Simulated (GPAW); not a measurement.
Write an ASE script for GPAW 26.7.0 that does the following.

```yaml
Task: single point
Functional: TB-mBJ
Potentials_or_basis: GPAW PAW data sets for LDA (gpaw-data 1.2.1)
Cutoff: 800 eV
Basis: pw
k_mesh: 4 × 4 × 6
Occupations: fermi-dirac, width 0.05 eV
Spin: no spin polarisation
Maxiter: 150
```

The system is TaO2.

```
Ta O
1.0
     5.00715    0.00000    0.00000
     0.00000    5.00715    0.00000
     0.00000    0.00000    2.87610
Ta O
2 4
Direct
  0.50000 0.50000 0.00000
  0.00000 0.00000 0.50000
  0.78528 0.78528 0.00000
  0.21472 0.21472 0.00000
  0.28528 0.71472 0.50000
  0.71472 0.28528 0.50000
```

The cell comes from a database or a generator and needn't be the stable form of this composition.

One way to write it, as run:

run.py

```python
from ase import Atoms
from ase.dft.bandgap import bandgap
from ase.io import write
from gpaw import GPAW, PW

atoms = Atoms(['Ta', 'Ta', 'O', 'O', 'O', 'O'],
              cell=[[5.007146, 0.0, 0.0],
                    [0.0, 5.007146, 0.0],
                    [0.0, 0.0, 2.876101]],
              scaled_positions=[[0.5, 0.5, 0.0],
                                [0.0, 0.0, 0.5],
                                [0.785276, 0.785276, 0.0],
                                [0.214724, 0.214724, 0.0],
                                [0.285276, 0.714724, 0.5],
                                [0.714724, 0.285276, 0.5]],
              pbc=True)

calc = GPAW(mode=PW(800),
            xc='TB09',
            kpts={'size': (4, 4, 6), 'gamma': True},
            occupations={'name': 'fermi-dirac', 'width': 0.05},
            nbands=45,
            convergence={'density': 1e-05, 'energy': 1e-05},
            eigensolver='cg',
            maxiter=150,
            txt='gpaw.txt')
atoms.calc = calc
energy = atoms.get_potential_energy()
calc.write('gs.gpw')
write('result.traj', atoms)
print('Fermi level:', round(calc.get_fermi_level(), 4), 'eV')
print(f'Gap: {bandgap(calc)[0]:.4f} eV, direct: {bandgap(calc, direct=True)[0]:.4f} eV')
```

Potentials or basis: GPAW PAW data sets for LDA (gpaw-data 1.2.1), pw.

Run with:

```bash
$ OMP_NUM_THREADS=1 python run.py
```

Results of the run:

* Band gap on the k mesh: none (metal or under the smearing width)

Caveat: the k mesh is coarse (spacing up to 0.36 Å⁻¹), so the values aren't converged; a model potential gives levels but no total energy.

Wall time 6 min on 1 thread of Arm Neoverse V2, on a shared host, peak memory 0.43 GiB.
